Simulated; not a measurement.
**TaRu: the effect of functional**

The system is TaRu.

```
Ta Ru
1.0
     3.11288    0.00000    0.00000
     0.00000    3.11288    0.00000
     0.00000    0.00000    3.45547
Ta Ru
1 1
Direct
  0.50000 0.50000 0.50000
  0.00000 0.00000 0.00000
```

The cell isn't the ideal one: volume scaled by 1.06.

Alike in all runs:

- Program: an electronic-structure code
- Task: single point
- Potentials or basis: all-electron LAPW, scalar-relativistic
- Cutoff: 262 eV (chosen from the basis error)
- Basis error allowed: 0.001 eV/atom
- k mesh: 9 × 9 × 8
- Occupations: fermi-dirac, width 0.05 eV
- Spin: no spin polarisation

| functional | pressure (GPa) |
| --- | --- |
| LDA | ? |
| PBEsol | -17.8 |
| r2SCAN | -14.6 |

What does the run with functional LDA give?

Pressure -22.7 GPa.

Cost: 3 timed runs behind this (inputs of 2 atoms) needed 30 to 36 s of wall time each, on one thread of AMD EPYC 7R43 (Zen 3). The hosts were shared with other jobs. The program was a development build.
